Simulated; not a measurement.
**NaHg$_{2}$: what symmetry allows forces and stress to be**

```
CELL_PARAMETERS angstrom
4.96086 0.00000 -0.03505
-2.48043 3.99959 0.01753
-0.02252 0.00000 3.32805
ATOMIC_POSITIONS crystal
Na 0.99679 0.99359 0.00000
Hg 0.33811 0.67622 0.50000
Hg 0.66509 0.33019 0.50000
```

All numbers below come from DFT PBE, scalar-relativistic, plane waves, PAW.

Plane waves to 420 eV, a k mesh through Γ of 10×10×12 on the computed 3-atom cell and Gaussian smearing (0.10 eV); no spin polarisation.

This distorted cell has space group C2, with 2 operations.

Question: Without a calculation: in which directions can each atom feel a force?

Answer: A force must be left unchanged by every operation that keeps its atom in place, so it lies in the space that those operations leave fixed. Atoms that the group maps onto each other feel forces of one size.
```csv
atom,site symmetry,operations at the site,equivalent to atom,allowed force (Cartesian)
Na1,2,2,1,"along (0.00, 1.00, 0.00)"
Hg2,2,2,2,"along (0.00, 1.00, 0.00)"
Hg3,2,2,3,"along (0.00, 1.00, 0.00)"
```

That leaves 3 independent force components of 9, tied by 1 condition that the forces sum to zero, so 2 remain. A relaxation in this cell that keeps the symmetry moves the atoms in these directions alone.

Question: And the stress tensor?

Answer: It must be invariant under the point group, which leaves 4 independent components: yz, xy vanish.

Question: Do the computed values obey this?

Answer: Yes. Forces (eV/Å):
```
Na1  0.000  0.089  0.000
Hg2  0.000 -1.139  0.000
Hg3  0.000  1.050  0.000
```

Stress (GPa, compression positive, xx yy zz yz xz xy): 6.67 15.06 3.04 0.00 0.16 0.00. The program imposes the same operations on density, forces and stress, so this confirms the analysis and is no independent test of the calculation.

Spin–orbit coupling is left out, which can shift energies with elements as heavy as these.

The PBE single point behind this (3 atoms in its input) took 53 s of wall time on one thread (processor not recorded). The program was a development build.
